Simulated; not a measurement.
In2Au:

```
Au In
1.0
     0.00000    3.25100    3.25100
     3.25100    0.00000    3.25100
     3.25100    3.25100    0.00000
Au In
1 2
Direct
  0.00000 0.00000 0.00000
  0.75000 0.75000 0.75000
  0.25000 0.25000 0.25000
```

```yaml
Program: an electronic-structure code
Task: relaxation of cell and atoms
Functional: PBEsol
Dispersion: D3(BJ)
Potentials_or_basis: built-in PAW
Cutoff: "420 eV (not typed: the program's choice for these potentials)"
k_mesh: 7 × 7 × 7
Occupations: fermi-dirac, width 0.05 eV
Spin: no spin polarisation
```

At the start: volume 22.91 Å³/atom.

**Question.** Where does the relaxation end?

**Answer.** It ends after 5 steps and the volume is 22.40 Å³/atom (-2.2 %); space group Fm-3m (No. 225, to 0.05 Å).

Step by step:
| step | energy change (eV) | largest force (eV/Å) | volume (Å³) |
| --- | --- | --- | --- |
| 1 | 0.0000 | 0.0000 | 68.72 |
| 2 | -0.0044 | 0.0000 | 66.17 |
| 3 | -0.0081 | 0.0000 | 67.29 |
| 4 | -0.0081 | 0.0000 | 67.21 |
| 5 | -0.0076 | 0.0000 | 67.21 |

Final structure:
```yaml
crystal:
  lattice:
    - [0.00000, 3.22705, 3.22705]
    - [3.22705, 0.00000, 3.22705]
    - [3.22705, 3.22705, 0.00000]
  atoms:
    - { symbol: Au, position: [0.00000, 0.00000, 0.00000] }
    - { symbol: In, position: [0.75000, 0.75000, 0.75000] }
    - { symbol: In, position: [0.25000, 0.25000, 0.25000] }
```

Caveat: the plane-wave basis is chosen anew once the cell has moved, so the energies of steps on either side of that aren't comparable; the PAW data sets come from PBE, with cores solved anew for the run's functional, which leaves a small shift of forces and pressure.

The PBEsol+D3(BJ) cell relaxation behind this (3 atoms in its input) took 3.5 s of wall time on 2 threads of Intel Xeon Platinum 8488C (Sapphire Rapids), with a peak memory of 0.44 GiB. Command: `dft run input.yaml --threads 2 --pin off --max-ram 5632MiB --backend cpu --events-out ev --progress --plain --runs-dir out`. The host was shared, and the program was a development build.
